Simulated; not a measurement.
## GeAs, one cell by several methods

```
CELL_PARAMETERS angstrom
-1.88796 1.88796 2.96381
1.88796 -1.88796 2.96381
1.88796 1.88796 -2.96381
ATOMIC_POSITIONS crystal
Ge 0.00000 0.00000 0.00000
As 0.41400 0.41400 0.00000
```

Atoms are numbered in the order listed.

The cell comes from COD entry 1528444, which wasn't checked; take it as a given geometry. The listed cell was then made from it by scaling, straining or moving an atom.

All numbers are computed: DFT, PBE, PAW with the program's default frozen-core files, scalar-relativistic; DFT, PBE, all-electron LAPW, scalar-relativistic.

For PAW: a Γ-centred 14×14×14 k mesh, Fermi–Dirac smearing of 0.05 eV, cutoff 420 eV, no spin polarisation. LAPW targets a basis error of 0.5 meV/atom. The runs share mesh, smearing and spin set-up. Plane-wave (PAW) pressures include the program's estimate of the Pulay term.

Stress and pressure are positive in compression.

The change that made this cell: volume scaled by 1.05.

PAW results:

```csv
quantity,PAW
pressure (GPa),-0.06
stress xx (GPa),-2.31
stress zz (GPa),4.45
"force on Ge1, z (eV/Å)",-0.495
"force on As2, z (eV/Å)",0.495
```

Problem. What does full-potential LAPW give for the same quantities?

Solution. 
```
              quantity    LAPW
        pressure (GPa)   -0.04
       stress xx (GPa)   -2.29
       stress zz (GPa)    4.45
force on Ge1, z (eV/Å)  -0.494
force on As2, z (eV/Å)   0.494
```

Timing: of two timed runs behind this (inputs of 2 atoms), the shorter needed 20 s of wall time and the longer 2.5 min, on one thread of Arm Neoverse V1. Launch command: `dft run input.yaml --threads 1 --pin off --max-ram 2048MiB --backend cpu --events-out ev --progress --plain --runs-dir out`. The hosts were shared, so the times are rough. The program was a development build.
